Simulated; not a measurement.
A crystal relaxed with r2SCAN in a PAW code has space group Imma (No. 74) and a = 6.240 Å, b = 6.359 Å, c = 8.845 Å.

```tsv
atom	site	x	y	z
Mg	4c	0.2500	0.2500	0.2500
In	4e	0.5000	0.2500	0.6309
In	4b	0.5000	0.0000	0.0000
Xx	8h	0.5000	0.0242	0.2428
Xx	8i	0.7643	0.7500	0.5119
```

With r2SCAN the gap is 2.01 eV and direct, at Γ. HSE06 gives a direct gap of 2.97 eV at Γ. Meshes: r2SCAN 6×6×6, HSE06 4×4×4. r2SCAN's ε∞ is 3.9, 4.0 and 4.0 along x, y and z.

Q: Which element is Xx?
A. O
B. Se
C. Te
D. S

A: A. Xx is O: MgIn₂O₄ (Imma) from a database of computed structures. Mg has 6 O at 2.11–2.12 Å; In has 4 O at 2.07–2.08 Å; In has 6 O at 2.15–2.17 Å; O has 2 In at 2.07–2.15 Å and 2 Mg at 2.12 Å; O has 3 In at 2.08–2.17 Å and 1 Mg at 2.11 Å.

No spin polarisation and no zero-point or thermal motion.

Spin-orbit coupling is left out.

The meshes of the hybrids are coarse, so their gaps aren't converged to the digits shown.

For a response run the program warns that the ground state's bands aren't all converged, so ε∞ carries an extra error.

Time and hardware: 7 timed runs behind this (inputs of 14 atoms) took 8.3 s to 4 min of wall time each (median 42 s), on one NVIDIA H100 GPU, with 2 threads of AMD EPYC 7R13 (Zen 3). The hosts were shared with other jobs. The program was a development build.
